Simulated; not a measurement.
# VO2 (C2/m): settings compared

The runs below take VO2 through band structure, with BLYP, revPBE, PBEsol, LDA.

All numbers are computed with an electronic-structure code; they aren't measurements. Logs are shortened: lines on timing, memory, paths and dates and some standing lists are left out, and cuts for length are marked.

### 1 The structure

The structure is monoclinic, space group C2/m (No. 12). The conventional cell has a = 5.024 Å, b = 3.067 Å, c = 5.048 Å, α = 90.00°, β = 107.92°, γ = 90.00°. V (site symmetry 2/m) has 6 O at 1.89 to 2.02 Å as nearest neighbours. O (site symmetry m) has 3 V at 1.89 to 2.02 Å as nearest neighbours.

The cell comes from a database or a generator and needn't be the stable form of this composition.

### 2 Band structure, BLYP, collinear spin, ferromagnetic start

Contents of input.yaml:

```yaml
crystal:
  lattice:
    - [2.512075, -1.533597, 0.0]
    - [2.512075, 1.533597, 0.0]
    - [-1.552908, 0.0, 4.803229]
  atoms:
    - { symbol: V, position: [0.0, 0.0, 0.0], spin: 2.0 }
    - { symbol: O, position: [0.261671, 0.261671, 0.79892] }
    - { symbol: O, position: [0.738329, 0.738329, 0.20108] }
hamiltonian:
  xc: blyp
  pseudopotentials: { kind: paw }
magnetization:
  spin_polarized: true
kpoints:
  mp_grid: { grid: [10, 10, 6] }
  band_path:
    path:
      - [[0.0, 0.0, 0.0], [-0.5, -0.5, 0.0], [-0.532280732, -0.532280732, 0.2108665175], [-0.5, -0.5, 0.5], [-0.6785955954, -0.3214044046, 0.5]]
      - [[-0.3214044046, 0.3214044046, 0.5], [0.0, 0.0, 0.5], [-0.467719268, -0.467719268, 0.7891334825]]
      - [[-0.5, -0.5, 0.0], [-0.6470862743, -0.3529137257, 0.0]]
      - [[-0.3529137257, 0.3529137257, 0.0], [0.0, 0.0, 0.0], [-0.5, 0.0, 0.0]]
      - [[-0.5, 0.0, 0.5], [0.0, 0.0, 0.0]]
    npoints: 14
scf:
  occupations: { method: fermi_dirac, width: 0.05 }
  n_extra_bands: 7
output:
  forces: true
  stress: true
  eigenvalues: true
  fatbands: true
  write_density: true
  write_potential: true
  elf: true
  volumetric_format: npy
```

Potentials or basis: built-in PAW.

On the command line:

```bash
> dft run input.yaml --threads 2 --pin off --max-ram 5632MiB --backend cpu --events-out ev --progress --plain --runs-dir out
```

Log:

```text
Warning: RAYON_NUM_THREADS=2 ignored (pool sized by the plan → 2); use --threads N
scf.n_extra_bands = 7 over 13 filled bands (N_el = 25.0): the run solves 20 bands
Engine: dft, x86_64-unknown-linux-gnu
Pseudopotentials: kind: paw
Pseudopotential: V, paw, valence charge 13, recommended cutoff 420 eV (normal), V.paw
Pseudopotential: O, paw, valence charge 6, recommended cutoff 420 eV (normal), O.paw
Functional definition: BLYP
  parameter beta = 0.0042
  parameter a = 0.04918
  parameter b = 0.132
  parameter c = 0.2533
  parameter d = 0.349
  exchange = b88_x(beta = beta)
  correlation = lyp_c(a = a, b = b, c = c, d = d)
Crystal: 3 atoms, lattice volume = 37.009 Å³
Basis set: ecut = 420 eV, 715 PW (Γ), exchange–correlation on 40×40×72 points (8 copies of the dense FFT grid, shifted against one another)
Bands: 20, of which v1, the nominal top of the filled ones, is band 13 counted from 1 (12 counted from 0)
Symmetry: 4 space group operations
Space group: C2/m (ITA 12), of the structure as read, at distance tolerance 3.3e-5 Å
Magnetic group: BNS 12.58 (UNI 65), of the structure as read, at distance tolerance 3.3e-5 Å
k-points: 172 of 600
Non-local potential: V, projectors of the file, l = 0: 3, l = 1: 2, l = 2: 3, l = 3: 1
Non-local potential: O, projectors of the file, l = 0: 2, l = 1: 2, l = 2: 1
PAW form: soft (Blöchl's): semilocal exchange-correlation on the pseudo side does not see the compensation charge
PAW frozen core: V, regenerated for the run's functional, and the local potential with it (the file was generated under x = pbe(κ = 0.804, μ = 0.2195149727645171), c = pbe(β = 0.06672455060314922))
PAW frozen core: O, regenerated for the run's functional, and the local potential with it (the file was generated under x = pbe(κ = 0.804, μ = 0.2195149727645171), c = pbe(β = 0.06672455060314922))
PAW one-centre angular grid: V, 590 points (default); XC on 64 Gauss nodes
PAW one-centre angular grid: O, 110 points (default); XC on 64 Gauss nodes
Initial density: superposition of atomic densities (chi_scale 0.1, normalization cell, long waves kept (reshape's long-wave potential 0.08 eV rms))
Starting moments: Σ|m| = 2 μB on 1 of 3 sites
Initial wavefunctions: pseudopotential atomic-orbital guess
Functional: x = b88, c = lyp
SCF iter   1: F=—  HF=-4060.217169 eV  |F-HF|=—  |Δ(HF+E_count)|=         —  Δρ=5.12e-2 (↑3.89e-2 ↓5.12e-2)  dr2=1.41e0  dr2_m=4.55e-1  M=1.000 μB ∫|m|=1.174 μB  β_m=0.30  ethr=3.10e-3  ⟨swp⟩=5.7  Hψ=30043  notcnv=0  defer=12
Mixer restart at iter 1: flushing history
preconditioner: auto → none  [metal: Δε(μ)=0.008 eV  Ē_g=13.466 eV  σ=0.050 eV  W_gap=0.04  n_scr=8 (ndim 8)  ℏωp=25.2 eV  f_vac=0.083  D(μ)=2.94/eV (n_scr^D=28)  sad-step TF]
SCF iter   2: F=—  HF=-4059.884337 eV  |F-HF|=—  |Δ(HF+E_count)|=   3.33e-1  Δρ=3.86e-2 (↑2.61e-2 ↓3.86e-2)  dr2=1.02e0  dr2_m=2.24e-1  M=1.000 μB ∫|m|=1.191 μB  β_m=0.65  ethr=3.10e-3  ⟨swp⟩=1.8  Hψ=10140  notcnv=0  defer=312
SCF iter   3: F=—  HF=-4059.825842 eV  |F-HF|=—  |Δ(HF+E_count)|=   5.85e-2  Δρ=3.97e-2 (↑3.97e-2 ↓2.62e-2)  dr2=1.73e0  dr2_m=2.12e-2  M=1.000 μB ∫|m|=1.105 μB  β_m=0.48  ethr=3.10e-3  ⟨swp⟩=3.0  Hψ=15217  notcnv=0  defer=438
SCF iter   4: F=—  HF=-4059.575153 eV  |F-HF|=—  |Δ(HF+E_count)|=   2.51e-1  Δρ=5.02e-3 (↑5.02e-3 ↓3.82e-3)  dr2=1.19e-2  dr2_m=1.47e-3  M=1.000 μB ∫|m|=1.165 μB  β_m=0.61  ethr=3.10e-3  ⟨swp⟩=2.9  Hψ=15166  notcnv=0  defer=472
SCF iter   5: F=—  HF=-4059.578498 eV  |F-HF|=—  |Δ(HF+E_count)|=   3.34e-3  Δρ=2.19e-3 (↑2.19e-3 ↓7.23e-4)  dr2=1.27e-3  dr2_m=4.15e-4  M=1.000 μB ∫|m|=1.156 μB  β_m=0.68  ethr=4.77e-5  ⟨swp⟩=3.0  Hψ=14044  notcnv=0  defer=472
SCF iter   6: F=—  HF=-4059.579462 eV  |F-HF|=—  |Δ(HF+E_count)|=   9.64e-4  Δρ=7.95e-4 (↑7.95e-4 ↓2.67e-4)  dr2=8.40e-5  dr2_m=7.68e-5  M=1.000 μB ∫|m|=1.153 μB  β_m=0.84  ethr=5.09e-6  ⟨swp⟩=2.1  Hψ=10440  notcnv=0  defer=472
SCF iter   7: F=—  HF=-4059.579636 eV  |F-HF|=—  |Δ(HF+E_count)|=   1.74e-4  Δρ=2.87e-4 (↑2.87e-4 ↓9.54e-5)  dr2=1.53e-5  dr2_m=7.33e-6  M=1.000 μB ∫|m|=1.151 μB  β_m=0.89  ethr=3.36e-7  ⟨swp⟩=2.0  Hψ=11215  notcnv=0  defer=472
SCF iter   8: F=—  HF=-4059.579646 eV  |F-HF|=—  |Δ(HF+E_count)|=   1.02e-5  Δρ=7.15e-5 (↑7.15e-5 ↓7.13e-5)  dr2=4.63e-6  dr2_m=3.24e-7  M=1.000 μB ∫|m|=1.150 μB  β_m=0.87  ethr=6.10e-8  ⟨swp⟩=2.0  Hψ=11033  notcnv=0  defer=472
SCF iter   9: F=—  HF=-4059.579646 eV  |F-HF|=—  |Δ(HF+E_count)|=   1.38e-7  Δρ=3.71e-5 (↑3.71e-5 ↓1.71e-5)  dr2=5.47e-7  dr2_m=1.12e-7  M=1.000 μB ∫|m|=1.150 μB  β_m=0.93  ethr=1.85e-8  ⟨swp⟩=2.0  Hψ=9192  notcnv=0  defer=472
SCF iter  10: F=—  HF=-4059.579646 eV  |F-HF|=—  |Δ(HF+E_count)|=   7.51e-8  Δρ=1.52e-5 (↑1.52e-5 ↓5.42e-6)  dr2=7.50e-8  dr2_m=1.75e-8  M=1.000 μB ∫|m|=1.150 μB  β_m=0.94  ethr=2.19e-9  ⟨swp⟩=2.0  Hψ=11066  notcnv=0  defer=472
SCF iter  11: F=—  HF=-4059.579646 eV  |F-HF|=—  |Δ(HF+E_count)|=   1.81e-8  Δρ=2.23e-6 (↑2.23e-6 ↓1.58e-6)  dr2=2.36e-9  dr2_m=5.06e-10  M=1.000 μB ∫|m|=1.150 μB  β_m=0.92  ethr=3.00e-10  ⟨swp⟩=2.0  Hψ=10963  notcnv=0  defer=472
SCF iter  12: F=-4059.579646 eV  HF=-4059.579646 eV  |F-HF|=8.37e-10  |Δ(HF+E_count)|=  2.16e-10  Δρ=1.34e-6 (↑1.34e-6 ↓6.17e-7)  dr2=1.02e-9  dr2_m=8.74e-11  M=1.000 μB ∫|m|=1.150 μB  ethr=9.42e-12  ⟨swp⟩=10.8  Hψ=40235  notcnv=0
SCF 1 converged in 12 iterations: F = -4059.579646 eV  dr2 = 1.02e-9
NSCF: frozen V_eff on 145 k-points
SCF converged after 12 iterations
Magnetization: 1.0000 μB (13.0000 up, 12.0000 down)
Absolute magnetization: 1.1497 μB (∫|ρ↑−ρ↓|, with the PAW one-centre terms)
Spin contamination: 0.0120 ħ² per cell (⟨S²⟩ above its minimum at these occupations)
Per-site moments (μB) at R_I (Å): [(0.820377272663372, 0.7804588555578905), (-0.033167973018699656, 0.7804588555578905), (-0.0331679730186997, 0.7804588555578905)]
Free energy (F): -4059.579646 eV
Harris-Foulkes:  -4059.579646 eV  (|F-HF|=8.37e-10)
Internal energy: -4059.565975 eV  (E = F + TS)
E sigma→0 (E₀):  -4059.572811 eV
Entropy (-TS):   -0.013671 eV (-4.557 meV/atom)
Fermi energy:    7.666814 eV
--- Per-component energies (eV) ---
  E_band       = -298.902165
  E_kinetic    = 682.001982
  E_local      = -2533.227267  (includes V_loc(G=0)·N_el)
  E_nonlocal   = 47.994388
  E_hartree    = 1057.908294
  E_xc         = -273.793273
  E_vxc        = -347.176403  (∫ρ·V_xc dr)
  E_paw        = -1439.882855  (= ΣΔE_a)
  E_vpaw       = -264.315860  (= ΣTr[D̂ρ^β])
  E_aug_tail   = 0.005184  (compensation charges beyond the density's cutoff)
  E_ewald      = -1600.593819
  E_core_change = 0.021391  (= ΣΔE_core)
  E_smearing   = -0.013671  (= −TS)
  E_closure    = -0.000000  (closes the sum)
  Σ components = -4059.579646   (vs F -4059.579646, Δ=0.00e0)
--- Forces (eV/Å), atoms counted from 1 ---
  atom   1  V      0.00000000     0.00000000     0.00000000
  atom   2  O      0.16800351     0.00000000     0.29780613
  atom   3  O     -0.16800351     0.00000000    -0.29780613
  max |Σ_I F_I| component: 0.00e0 eV/Å
--- Stress (GPa, compression-positive) ---
       -1.974413       0.000000      -1.338191
        0.000000      -4.596519       0.000000
       -1.338176       0.000000      -0.920923
  P = ⅓ Tr σ = -2.4973 GPa (-24.973 kbar)
--- Band table (eV; the first three rows and the last of 344) ---
  k-point 0 ↑: bands = ["-58.2900", "-32.1804", "-32.0103", "-32.0071", "-11.7867", "-9.9167", "1.6464", "1.9528", "1.9889", "5.5079", "5.5906", "5.6951", "6.9985", "7.1910", "8.7647", "11.2002", "11.4532", "13.6896", "17.1737", "21.0930"]
  k-point 1 ↑: bands = ["-58.2899", "-32.1805", "-32.0104", "-32.0071", "-11.7659", "-9.9486", "1.7830", "1.9565", "1.9929", "5.4481", "5.4980", "5.5853", "6.9996", "7.1928", "8.7779", "11.2038", "11.4615", "13.9975", "17.0829", "20.8192"]
  k-point 2 ↑: bands = ["-58.2900", "-32.1806", "-32.0104", "-32.0071", "-11.7222", "-10.0143", "1.9641", "2.0006", "2.1067", "4.9341", "5.4776", "5.5658", "7.0013", "7.1963", "8.7914", "11.2109", "11.4758", "14.7829", "16.7003", "20.3240"]
  k-point 171 ↓: bands = ["-57.1644", "-31.7584", "-30.9386", "-30.7191", "-10.7203", "-10.2304", "1.4178", "3.0263", "3.3106", "3.7431", "4.1640", "4.8391", "8.6027", "8.7991", "9.1520", "11.3884", "11.4698", "18.2671", "20.1008", "20.2728"]
```

It took 26 s on 2 threads of Intel Xeon at 2.50GHz (Skylake/Cascade Lake), shared host; peak memory 0.51 GiB.

Results:

```yaml
Free_energy: -4059.5796 eV
Pressure: -2.5 GPa
Largest_force: 0.342 eV/Å
Band_gap_on_the_k_mesh: none (metal or under the smearing width)
Net_moment: 1.00 μB per cell
Absolute_moment: 1.15 μB per cell
Site_moments: V +0.82; O -0.03 μB
```

Forces on the atoms (eV/Å):
```
V    0.000  0.000  0.000
O    0.168  0.000  0.298
O   -0.168  0.000 -0.298
```

Levels at the corners of the path, in eV from the Fermi level:
Spin up:
```tsv
point	band 9	band 10	band 11	band 12	band 13	band 14	band 15	band 16	band 17	band 18
Γ	-5.68	-2.16	-2.08	-1.97	-0.67	-0.48	1.10	3.53	3.79	6.02
Y	-4.55	-3.71	-3.56	-2.58	-0.63	0.29	0.63	3.30	3.47	9.89
F	-4.64	-3.68	-3.55	-2.64	-0.57	0.30	0.63	3.21	3.45	10.29
L	-4.34	-4.11	-3.47	-2.80	-0.46	0.29	0.64	3.15	3.42	10.54
I	-4.93	-3.64	-3.63	-2.82	-0.50	0.60	0.73	2.83	3.28	11.74
I1	-4.93	-3.64	-3.63	-2.82	-0.50	0.60	0.73	2.83	3.28	11.74
Z	-5.36	-3.02	-2.20	-2.11	-0.66	-0.47	1.13	3.55	3.82	7.85
F1	-4.64	-3.68	-3.55	-2.64	-0.57	0.30	0.63	3.21	3.45	10.29
Y	-4.55	-3.71	-3.56	-2.58	-0.63	0.29	0.63	3.30	3.47	9.89
X1	-4.81	-3.70	-3.45	-3.07	-0.56	0.68	0.71	2.94	3.21	11.91
X	-4.81	-3.70	-3.45	-3.07	-0.56	0.68	0.71	2.94	3.21	11.91
Γ	-5.68	-2.16	-2.08	-1.97	-0.67	-0.48	1.10	3.53	3.79	6.02
N	-4.67	-4.05	-3.11	-2.69	-0.25	0.21	0.54	2.88	3.67	10.68
M	-4.90	-3.58	-3.19	-2.47	-0.31	0.11	0.52	2.97	3.72	10.12
Γ	-5.68	-2.16	-2.08	-1.97	-0.67	-0.48	1.10	3.53	3.79	6.02
```
Spin down:
```csv
point,band 8,band 9,band 10,band 11,band 12,band 13,band 14,band 15,band 16,band 17
Γ,-5.56,-5.50,-2.22,-2.13,-2.03,0.33,0.64,2.22,3.85,4.26
Y,-4.57,-4.56,-3.59,-3.51,-2.61,0.81,1.13,1.45,3.84,3.85
F,-4.62,-4.59,-3.57,-3.52,-2.66,0.86,1.14,1.45,3.76,3.83
L,-4.64,-4.36,-3.92,-3.50,-2.83,0.94,1.13,1.49,3.72,3.80
I,-5.47,-4.90,-3.59,-3.53,-2.83,0.85,1.44,1.72,3.23,3.82
I1,-5.47,-4.90,-3.59,-3.53,-2.83,0.85,1.44,1.72,3.23,3.82
Z,-5.50,-5.13,-3.08,-2.26,-2.16,0.34,0.66,2.17,3.87,4.29
F1,-4.62,-4.59,-3.57,-3.52,-2.66,0.86,1.14,1.45,3.76,3.83
Y,-4.57,-4.56,-3.59,-3.51,-2.61,0.81,1.13,1.45,3.84,3.85
X1,-5.28,-4.77,-3.58,-3.43,-3.05,0.87,1.41,1.70,3.35,3.74
X,-5.28,-4.77,-3.58,-3.43,-3.05,0.87,1.41,1.70,3.35,3.74
Γ,-5.56,-5.50,-2.22,-2.13,-2.03,0.33,0.64,2.22,3.85,4.26
N,-4.81,-4.66,-3.92,-3.14,-2.74,0.87,1.28,1.65,3.29,4.18
M,-4.89,-4.76,-3.43,-3.22,-2.52,0.68,1.28,1.66,3.36,4.22
Γ,-5.56,-5.50,-2.22,-2.13,-2.03,0.33,0.64,2.22,3.85,4.26
```

Caveat: the pressure holds a Pulay correction of +0.9 GPa for the finite cutoff; semilocal functionals often make such compounds metallic where correlation or magnetic order opens a gap, which also shifts bond lengths; the PAW data sets come from PBE, with cores solved anew for the run's functional, which leaves a small shift of forces and pressure.

(Part 1 of 2 ends here.)
